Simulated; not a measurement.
Crystal: YbSi.

```
CELL_PARAMETERS angstrom
2.27035 -5.30911 0.00000
2.27035 5.30911 0.00000
0.00000 0.00000 3.88198
ATOMIC_POSITIONS crystal
Yb 0.86174 0.13826 0.75000
Yb 0.13826 0.86174 0.25000
Si 0.56935 0.43065 0.75000
Si 0.43065 0.56935 0.25000
```

The cell comes from a database or a generator and needn't be the stable form of this composition.

Base run:

| Property | Result |
| --- | --- |
| Program | unnamed code |
| Functional | PBEsol |
| Potentials or basis | all-electron LAPW, scalar-relativistic |
| Cutoff | 201 eV (chosen from the basis error) |
| Basis error allowed | 0.002 eV/atom |
| k mesh | 7 × 7 × 7 |
| Occupations | fermi-dirac, width 0.05 eV |
| Spin | collinear spin, ferromagnetic start |
| Starting moments | [1.0, 1.0, 0.0, 0.0] μB |

Its results: pressure -5.6 GPa; net moment 0.00 μB per cell; largest force 0.336 eV/Å.

Question: After a change of settings the same cell gave: pressure -3.8 GPa; net moment 0.00 μB per cell; largest force 0.293 eV/Å. Which change was it?
A. functional from PBEsol to r2SCAN
B. basis error allowed from 0.002 eV/atom to 0.001 eV/atom
C. functional from PBEsol to LDA

Answer: A.

Caveats: an open f shell can end in a state above the lowest; the starting moments weren't kept.

Wall-clock times with 4 atoms in the input: LDA band structure, 66 s; PBEsol band structure, 76 s; PBEsol single point, 87 s; r2SCAN band structure, 2.1 min. They ran on 4 threads of Arm Neoverse V2. Each time covers all that its run computed. The hosts were shared, and the program was a development build.
